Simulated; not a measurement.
CaTl3: frozen-core PAW against all-electron methods

```yaml
crystal:
  lattice:
    - [4.79400, 0.00000, 0.00000]
    - [0.00000, 4.79400, 0.00000]
    - [0.00000, 0.00000, 4.79400]
  atoms:
    - { symbol: Ca, position: [0.00000, 0.00000, 0.00000] }
    - { symbol: Tl, position: [0.00000, 0.50000, 0.50000] }
    - { symbol: Tl, position: [0.50000, 0.00000, 0.50000] }
    - { symbol: Tl, position: [0.50000, 0.50000, 0.00000] }
```

Atom numbers follow the list: Ca1, Tl2, Tl3, Tl4.

The cell is COD entry 5910146, as deposited and not checked against the literature; nothing was relaxed. It is an old determination, and later ones may differ.

No spin–orbit coupling, which matters for the heavy atoms here.

Levels of theory: DFT, PBE, PAW with the program's default frozen-core files, scalar-relativistic; DFT, PBE, all-electron LAPW, scalar-relativistic.

For PAW: a Γ-centred 8×8×8 k mesh, Fermi–Dirac smearing of 0.03 eV, cutoff 420 eV, no spin polarisation. LAPW targets a basis error of 0.5 meV/atom. The runs share mesh, smearing and spin set-up. Plane-wave (PAW) pressures include the program's estimate of the Pulay term.

Stress and pressure are positive in compression.

Levels count from the Fermi level.

PAW results:

| quantity | PAW |
| --- | --- |
| pressure (GPa) | 2.17 |
| highest filled level at Γ (eV) | -1.239 |
| lowest empty level at Γ (eV) | 3.120 |
| highest filled level at X (eV) | -0.486 |
| lowest empty level at X (eV) | 0.241 |
| highest filled level at M (eV) | -2.955 |
| lowest empty level at M (eV) | 0.732 |

Question: What does all-electron LAPW give for the same quantities?

Answer: 
```tsv
quantity	LAPW
pressure (GPa)	2.17
highest filled level at Γ (eV)	-1.240
lowest empty level at Γ (eV)	3.121
highest filled level at X (eV)	-0.486
lowest empty level at X (eV)	0.242
highest filled level at M (eV)	-2.955
lowest empty level at M (eV)	0.732
```

Of two timed runs behind this (inputs of 4 atoms), the shorter needed 20 s of wall time and the longer 77 s, on one thread (processor not recorded). The program was a development build.
